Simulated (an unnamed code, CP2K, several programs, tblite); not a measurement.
Energy against volume for a 6-atom cell of NbSb2 started from a crystallographic database, at fixed shape and fractional coordinates, computed by several methods (PBE and r2SCAN, where shown, with plane waves in the unnamed code); the cell shown is that of r2SCAN. With free coordinates or axes held, a curve is too stiff, and on another method's shape its minimum isn't the method's own volume. It is monoclinic, C2/m (No. 12); conventional cell a = 10.282 Å, b = 3.679 Å, c = 8.402 Å, β = 120.1°, 22.91 Å³ an atom. Around Nb lie 8 Sb at 2.85–3.00 Å; around Sb lie 3 Sb at 2.81–3.05 Å and 3 Nb at 2.85–2.91 Å; around Sb lie 5 Nb at 2.93–3.00 Å and 3 Sb at 3.29–3.32 Å. (Simulation; spin polarisation is off.) Energies count from each curve's lowest point; fits are third-order Birch-Murnaghan.

```yaml
crystal:
  lattice:
    - [5.14102, -1.83961, -0.00814]
    - [5.14102, 1.83961, -0.00814]
    - [-4.20432, 0.00000, 7.27444]
  atoms:
    - { symbol: Nb, position: [0.84814, 0.84814, 0.30930] }
    - { symbol: Nb, position: [0.15186, 0.15186, 0.69070] }
    - { symbol: Sb, position: [0.14894, 0.14894, 0.03565] }
    - { symbol: Sb, position: [0.85106, 0.85106, 0.96435] }
    - { symbol: Sb, position: [0.59539, 0.59539, 0.39068] }
    - { symbol: Sb, position: [0.40461, 0.40461, 0.60932] }
```

PBE/DZVP (CP2K), on the shape of the cell shown:

| V (Å³/atom) | E (meV/atom) |
| --- | --- |
| 20.162 | 199.75 |
| 21.537 | 58.01 |
| 22.912 | 0.00 |
| 24.286 | 2.29 |
| 25.661 | 48.00 |

V₀ = 23.52 Å³ an atom and B₀ = 103 GPa.

GFN1-xTB (tblite), on the shape of the cell shown, as a cluster of 72 atoms at the zone centre:
```csv
V (Å³/atom),E (meV/atom)
20.162,0.00
21.537,585.46
22.912,1060.44
24.286,1473.30
25.661,1844.41
```
The lowest point is an end point, so the minimum isn't bracketed.

Problem. PBE, on the shape of its own relaxed cell, gives
```
V (Å³/atom)  E (meV/atom)
     21.696         30.56
     22.389          7.20
     23.081          0.00
     23.774          6.45
     24.466         24.43
```
What equilibrium volume and bulk modulus follow?

Solution. V₀ = 23.08 Å³ an atom and B₀ = 105 GPa.

light PBE (260 eV, its own mesh), on the shape of the cell shown:
```tsv
V (Å³/atom)	E (meV/atom)
21.079	85.95
21.995	28.97
22.912	0.00
23.828	6.50
24.745	25.01
25.661	69.70
```
The points scatter about a smooth fit, as a low cutoff and a light mesh can make them, so no fit is quoted.

Problem. PBE/SZV (CP2K), on the shape of the cell shown, gives
```tsv
V (Å³/atom)	E (meV/atom)
20.162	214.39
21.537	64.55
22.912	1.27
24.286	0.00
25.661	43.16
```
What equilibrium volume and bulk modulus follow?

Solution. V₀ = 23.61 Å³ an atom and B₀ = 104 GPa.

Wall time of the runs, where recorded: PBE single point in the unnamed code (11 runs, 6 atoms), 0.99 to 5.2 s each on 2 threads. They ran on AMD EPYC 7R13 (Zen 3). The hosts were shared with other jobs. The unnamed code was a development build.
